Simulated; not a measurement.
RhPb: energy above given cell and pressure against volume ratio

All results are calculated. Plane-wave density functional theory, PAW datasets, Gaussian smearing 0.05 eV: equation of state, the given cell scaled in volume with shape and atoms relaxed at each volume.

The cell before it is scaled or strained (space group P6/mmm, No. 191):
```
CELL_PARAMETERS angstrom
5.75570 0.00000 0.00000
-2.87790 4.98460 0.00000
0.00000 0.00000 4.51420
ATOMIC_POSITIONS crystal
Rh 0.50000 0.00000 0.00000
Rh 0.50000 0.50000 0.00000
Rh 0.00000 0.50000 0.00000
Pb 0.33330 0.66670 0.50000
Pb 0.66670 0.33330 0.50000
Pb 0.00000 0.00000 0.00000
```

Settings of every row: paw set soft_2; functional PBE; spin treatment none; moment partition spheres; spin axis none; wave cutoff 420 eV; k mesh 6x6x6; symmetry use detected.

Atom hubbard u: 0 on all atoms.

Limits: no spin-orbit coupling, which can matter with elements this heavy.

| row | volume ratio | V (Å³/atom) | energy above given cell (meV per atom) | pressure (GPa) |
| --- | --- | --- | --- | --- |
| 1 | 0.945 | 20.398 | ? | ? |
| 2 | 0.96 | 20.722 | 12.79 | 4.96 |
| 3 | 0.98 | 21.154 | 3.05 | 2.317 |
| 4 | 1 | 21.586 | 0 | -0.011 |
| 5 | 1.02 | 22.017 | 2.82 | -2.047 |
| 6 | 1.04 | 22.449 | 10.8 | -3.851 |
| 7 | 1.07 | 23.097 | 31.23 | -6.168 |
| 8 | 1.1 | 23.744 | 60.18 | -8.059 |

Question: what energy above given cell and pressure should row 1 give?

Worked fit of energy above given cell. Take u = (V_r/V)^(2/3) − 1 with V_r = 22.017 Å³ an atom, which is twice the finite (Eulerian) strain; such expansions in the strain, on which the Birch-Murnaghan equation of state is built, carry the rest volume and the bulk modulus. The shown rows have u = 0.04124, 0.02702, 0.01327, 0, -0.01287, -0.03142, -0.0491. Least squares give energy above given cell = 2.805 − 421.39 × u + 15688.6 × u² + 9630 × u³ meV per atom; a parabola predicts inner rows, each left out in turn, worse (root mean square 0.24 against 0.016 meV per atom). The rows lie off it by 0.01, -0.01, 0.00, 0.01, -0.01, 0.00, 0.00. Its lowest point lies at u = 0.0133, or V = 21.59 Å³ an atom, and the curvature there gives the bulk modulus with shape and atoms relaxed, B = (4/9)(1 + u)² E″(u)/V = 109 GPa. The withheld row has u = 0.05224, so the fit gives 2.805 − 421.39 × (0.05224) + 15688.6 × (0.05224)² + 9630 × (0.05224)³ = 24.98 meV per atom.

The calculation gave 25.02 meV per atom. The fit lies 0.04 meV per atom (0.066 % of the column's range) below it; its largest miss of a shown row is 0.01 meV per atom. This row lies beyond the range of the fit.

Worked fit of pressure. Take u = (V_r/V)^(2/3) − 1 with V_r = 22.017 Å³ an atom, which is twice the finite (Eulerian) strain; such expansions in the strain, on which the Birch-Murnaghan equation of state is built, carry the rest volume and the bulk modulus. The shown rows have u = 0.04124, 0.02702, 0.01327, 0, -0.01287, -0.03142, -0.0491. Least squares give pressure = −2.0514 + 146.867 × u + 532.1 × u² + 686.3 × u³ GPa; a parabola predicts inner rows, each left out in turn, worse (root mean square 0.018 against 0.008 GPa). The rows lie off it by 0.002, -0.002, -0.004, 0.004, 0.004, -0.006, 0.002 (root mean square 0.0037 GPa). The pressure vanishes at u = 0.0133, or V = 21.58 Å³ an atom, and there the bulk modulus with shape and atoms relaxed is B = −V dP/dV = (2/3)(1 + u) dP/du = 109 GPa. The withheld row has u = 0.05224, so the fit gives −2.0514 + 146.867 × (0.05224) + 532.1 × (0.05224)² + 686.3 × (0.05224)³ = 7.171 GPa.

The calculation gave 7.174 GPa. The fit lies 0.003 GPa (0.02 % of the column's range) below it; its largest miss of a shown row is 0.006 GPa. This row lies beyond the range of the fit.

Wall times with 6 atoms in the input, where recorded: PBE fixed-volume relaxation (7 runs), 7 to 11 s each; PBE single point, 29 s. They ran on 4 threads of Arm Neoverse V2. Launch command: `dft run input.yaml --threads 4 --pin off --max-ram 7168MiB --backend cpu --events-out ev --progress --plain --runs-dir out`. This isn't a like-for-like benchmark. The hosts were shared with other jobs. The program was a development build.
